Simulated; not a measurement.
Density of states of SrFeO3 (Pm-3m, a = 3.828 Å, b = 3.828 Å, c = 3.828 Å, α = 90.00°, β = 90.00°, γ = 90.00°), in states per eV and primitive cell, averaged over bins of 0.5 eV. Method: DFT r2SCAN, scalar-relativistic, plane waves, PAW.

Plane waves to 500 eV, a k mesh through Γ of 10×10×10 on the computed 5-atom cell and Gaussian smearing (0.10 eV); collinear spin from starting moments 0 3.49 0.15 0.15 0.15 μB.

The cell is relaxed at this level. The states (both spins) are summed by tetrahedra on a 15×15×15 mesh at the self-consistent density. Energies are bin centres; the table starts no lower than −8 eV and ends at 6 eV, or lower where the solved bands end.

It is a metal at this level.

```csv
E − E_F (eV),total,O 2p up,O 2p down,Fe 3d down,Fe 3d up,O 2s up,O 2s down
-7.20,1.80,0.74,0.03,0.00,0.92,0.01,0.00
-6.70,2.12,0.74,0.29,0.03,0.91,0.02,0.01
-6.20,3.61,0.95,0.69,0.15,1.62,0.02,0.01
-5.70,3.91,0.96,0.49,0.19,2.15,0.02,0.00
-5.20,3.25,0.53,1.29,0.59,0.73,0.01,0.01
-4.70,3.74,0.67,2.24,0.36,0.28,0.01,0.01
-4.20,1.76,0.26,1.07,0.28,0.05,0.00,0.01
-3.70,1.45,0.03,1.02,0.32,0.00,0.00,0.01
-3.20,2.51,0.85,0.84,0.24,0.40,0.06,0.01
-2.70,4.09,2.41,0.80,0.13,0.51,0.04,0.01
-2.20,5.55,2.99,1.52,0.11,0.68,0.03,0.01
-1.70,5.93,2.72,2.43,0.15,0.42,0.03,0.02
-1.20,2.68,1.28,1.15,0.02,0.15,0.02,0.00
-0.70,1.12,0.29,0.68,0.00,0.12,0.01,0.00
-0.20,0.56,0.27,0.01,0.11,0.13,0.02,0.00
0.30,1.10,0.29,0.09,0.53,0.15,0.02,0.00
0.80,1.80,0.30,0.25,1.05,0.14,0.01,0.01
1.30,4.22,0.30,0.83,2.83,0.14,0.01,0.04
1.80,1.86,0.31,0.28,1.04,0.13,0.00,0.05
2.30,0.65,0.14,0.11,0.30,0.06,0.00,0.03
2.80,0.48,0.00,0.14,0.30,0.00,0.00,0.03
3.30,0.53,0.00,0.18,0.31,0.00,0.00,0.02
3.80,0.50,0.00,0.20,0.28,0.00,0.00,0.01
4.30,0.48,0.00,0.21,0.26,0.00,0.00,0.01
4.80,0.30,0.00,0.14,0.15,0.00,0.00,0.00
5.30,0.00,0.00,0.00,0.00,0.00,0.00,0.00
```

The columns after the total are the main Löwdin projections on the occupied valence shells of the potentials; 7 others are left out. The rest of the total lies in those, in shells that are empty in the free atom, which aren't projected, and between the atoms.

The state reached may not be the lowest one. The cell holds one magnetic atom, so it can only be ferromagnetic; an antiferromagnetic order may lie lower.

Only this magnetic start was tried.

Whether SrFeO3 exists in this form wasn't checked. Symmetry holds off the tilts and polar distortions that many cubic perovskites undergo.

Cost: 1 run of about 3.4 core-minutes, on Intel Xeon Processor @ 2.50GHz (Skylake/Cascade Lake) (shared hosts).